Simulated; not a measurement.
**Density of states of ScIr$_{2}$**

```
CELL_PARAMETERS angstrom
0.00000 3.67400 3.67400
3.67400 0.00000 3.67400
3.67400 3.67400 0.00000
ATOMIC_POSITIONS crystal
Sc 0.50000 0.50000 0.50000
Sc 0.75000 0.75000 0.75000
Ir 0.12500 0.12500 0.12500
Ir 0.62500 0.12500 0.12500
Ir 0.12500 0.12500 0.62500
Ir 0.12500 0.62500 0.12500
```

The cell comes from COD entry 2310175, which wasn't checked; take it as a given geometry.

No spin–orbit coupling, which matters for the heavy atoms here.

Computed with DFT, PBE, all-electron LAPW, scalar-relativistic.

Sampling and basis: a Γ-centred 7×7×7 k mesh, Fermi–Dirac smearing of 0.08 eV, basis error target 1 meV/atom, no spin polarisation.

States per eV and cell, averaged over 0.6 eV, from -5.8 to 3.6 eV, with energies (bin centres) from the Fermi level; empty bins are left out. The partial columns, the largest 3 alone, are projections on Löwdin-orthogonalised atomic shells (those that the program's projection atoms carry: the occupied ones and, for some elements, an empty d or f shell; other empty shells have no column), summed over atoms of an element. Weights on diffuse s and p shells depend on that basis and aren't pure angular character.

```tsv
E (eV)	total	Ir 5d	Sc 3d	Ir 6s
-5.6	5.30	3.92	0.26	0.70
-5.0	6.81	5.15	0.38	0.68
-4.4	8.11	7.09	0.36	0.31
-3.8	7.22	5.88	0.50	0.53
-3.2	6.29	4.78	0.52	0.55
-2.6	7.33	5.48	0.99	0.43
-2.0	5.08	3.52	0.89	0.32
-1.4	5.80	4.54	0.78	0.22
-0.8	6.19	5.30	0.60	0.12
-0.2	5.04	3.90	0.81	0.08
0.4	5.42	2.70	1.82	0.11
1.0	5.03	1.72	2.32	0.09
1.6	5.70	1.47	3.96	0.09
2.2	6.60	2.49	3.81	0.09
2.8	8.09	2.07	5.44	0.20
3.4	7.03	0.80	5.43	0.31
```

Q: Which of the resolved shells contributes most within 0.3 eV of the Fermi level?

A: Ir 5d, with 71 % of all states there; Sc 3d follows with 21 %.

Q: Where is the centre of the filled Ir 5d states between -14 eV and the top of the filled states?

A: -3.30 eV from the Fermi level.

The run behind this (6 atoms in its input) needed 47 s of wall time on 2 threads (processor not recorded). The program was a development build.
